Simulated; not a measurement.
A crystal relaxed with r2SCAN in a plane-wave code has space group P-4m2 (No. 115) and a = 4.496 Å, c = 6.324 Å.

```json
{"atom": "Cd", "site": "2g", "x": "0.5000", "y": "0.0000", "z": "0.7678"}
{"atom": "Xx", "site": "1d", "x": "0.0000", "y": "0.0000", "z": "0.5000"}
{"atom": "Se", "site": "1b", "x": "0.5000", "y": "0.5000", "z": "0.0000"}
```

The r2SCAN gap is direct at Γ: 0.92 eV. With HSE06 the gap is 1.32 eV and direct, at Γ. Meshes: r2SCAN 6×6×4, HSE06 4×4×4. r2SCAN's ε∞ is 7.2 in all directions.

Task: Which element is Xx?
A. O
B. S
C. Te

Result: C. Xx is Te: a 4-atom cell of Cd2TeSe (P-4m2) from a materials database. Around Cd lie 2 Se at 2.68 Å and 2 Te at 2.81 Å; around Te lie 4 Cd at 2.81 Å; around Se lie 4 Cd at 2.68 Å.

Calculated for a static, non-magnetic cell.

Spin-orbit coupling is left out, which matters wherever the heavy atoms make up the band edges.

The meshes of the hybrids are coarse, so their gaps aren't converged to the digits shown.

Run times: 8 timed runs behind this (inputs of 4 atoms) needed 9.1 s to 5.3 min of wall time each (median 53 s), on 2 threads of Arm Neoverse V1. Among them: r2SCAN single point, 24 s; HSE06 single point, 3 min. This isn't a like-for-like benchmark. The hosts were shared, so the times are rough. The program was a development build.
